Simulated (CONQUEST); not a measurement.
# BeSe under changes of volume

One of the cells (16.290 Å³/atom); the others are scaled copies at fixed shape and fractional positions:

```
CELL_PARAMETERS angstrom
3.58503 0.00000 0.00000
0.00000 3.58503 0.00000
0.00000 0.00000 5.07000
ATOMIC_POSITIONS crystal
Se 0.00000 0.50000 0.25000
Se 0.50000 0.00000 0.75000
Be 0.00000 0.00000 0.00000
Be 0.50000 0.50000 0.50000
```

```yaml
Program: CONQUEST 1.3
Functional: PBEsol
Potentials_or_basis: PseudoDojo NC PBEsol, DZP, grid of 36 × 36 × 48 points
k_mesh: 8 × 8 × 5
Occupations: fermi-dirac, width 0.05 eV
Spin: no spin polarisation
```

```tsv
volume (Å³/atom)	energy over the lowest point (meV/atom)	pressure (GPa)	gap on the mesh (eV)
15.313	?	?	?
15.639	37.92	8.7	2.43
15.965	22.66	6.2	2.48
16.290	12.04	4.4	2.53
16.616	4.78	2.7	2.58
16.942	0.93	1.1	2.62
17.268	0.00	-0.3	2.67
```

**Question.** What does the run at 15.313 Å³/atom give?

**Answer.** Energy over the lowest point 58.07 meV/atom; pressure 11.1 GPa; gap on the mesh 2.37 eV.

Worked out: A Birch-Murnaghan fit of order 3 (a polynomial in V^(-2/3)) to the other rows has its minimum at 17.23 Å³/atom with B0 = V·E''(V) = 66 GPa and B' = 6.2. It gives 57.93 meV/atom at 15.313 Å³/atom, against the run's 58.07, and -dE/dV = 11.2 GPa, against 11.1. A straight line through the other rows of the gap, of slope 2.41 eV per unit of ln V, extrapolates to 2.38 eV, against the run's 2.37.

Energies are extrapolated to zero smearing.

Caveats: an odd mesh through Γ misses points on the zone boundary, where band edges often lie; the basis of atomic orbitals isn't converged, which shifts pressures, moduli and gaps; the run breaks the cell's symmetry a little. Spin-orbit coupling on Se is left out.

Timing: 7 timed runs behind this (PBEsol equation of state) needed 30 to 35 s of wall time each (median 31 s), on one thread of Intel Xeon 6975P-C (Granite Rapids). Launch command: `OMP_NUM_THREADS=1 Conquest`. The hosts were shared with other jobs.
